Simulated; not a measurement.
**ScAg as a strained film**

Method: DFT PBE, scalar-relativistic, plane waves, PAW. Settings: 420 eV cutoff, 12×12×12 k-mesh, Gaussian smearing of 0.10 eV, no spin polarisation.

The relaxed crystal:

```yaml
crystal:
  lattice:
    - [3.43706, 0.00000, 0.00000]
    - [0.00000, 3.43706, 0.00000]
    - [0.00000, 0.00000, 3.43706]
  atoms:
    - { symbol: Sc, position: [0.50000, 0.50000, 0.50000] }
    - { symbol: Ag, position: [0.00000, 0.00000, 0.00000] }
```

The a-b plane is strained alike in both directions, as on a substrate, while c and the atoms relax within the symmetry that the strain leaves. Stress is positive in compression; energies are free energies at the smearing used, per atom. In a metal the modulus and the response of c depend on the k mesh and the smearing, and in simple metals such as Al they can be off by tens of per cent.

| strain (%) | c (Å) | σ in plane (GPa) | ΔE (meV/atom) |
| --- | --- | --- | --- |
| -4.5 | 3.6813 | 3.03 | 21.69 |
| -3.0 | 3.5882 | 2.39 | 11.29 |
| -1.5 | 3.4982 | 1.63 | 3.22 |
| +0.0 | 3.4371 | 0.00 | 0.00 |
| +1.5 | 3.3819 | -1.58 | 3.12 |
| +3.0 | 3.3216 | -2.76 | 11.46 |
| +4.5 | 3.2558 | -3.66 | 23.65 |

**Question.** Get the biaxial modulus twice, from the stresses and from the energies of the innermost pair.

**Answer.** From stress: M = −Δσ/Δε = (1.63 − (-1.58)) / 0.030 = 107 GPa. Two in-plane directions each store σε/2, so the energy density is Mε²: M = (mean ΔE)/(V ε²) = 3.17 meV / (20.302 Å³ × 0.015²) × 0.16022 GPa Å³/meV = 111 GPa. The two differ by 4 %: energies of a few meV carry noise.

**Question.** How well does Mε², with M from the stresses, predict the outermost points?

**Answer.** 27.4 meV predicted against 21.7 computed at -4.5 %; 27.4 meV predicted against 23.6 computed at +4.5 %. The departures hold terms beyond second order and the noise of the energies.

**Question.** How does c respond, and up to what thickness can a film with 1 % or 2 % misfit stay coherent on a thick substrate?

**Answer.** c answers with ε_c = −1.13 ε. In an isotropic solid that ratio is 2ν/(1 − ν), so ν = r/(2 + r) = 0.36. A film of thickness h stores Mε²h per area, 10.7 mJ/m² per nm at 1 %. The Matthews–Blakeslee balance for pure edge misfit dislocations, h = b/(8πf(1 + ν)) × (ln(h/b) + 1), with b taken as the in-plane vector a = 3.44 Å, solved by iteration, gives 3.3 nm at f = 1 % and 1.1 nm at 2 %. This is an isotropic estimate in which the moduli cancel; the real Burgers vector, glide system, anisotropy and slow kinetics can shift it by a factor of a few, mostly upward.

Wall times with 2 atoms in the input, where recorded: PBE single point, 2.9 s; PBE cell relaxation (6 runs), 26 to 40 s each. They ran on one thread (processor not recorded). The times give a sense of scale, and aren't a controlled comparison. The program was a development build.
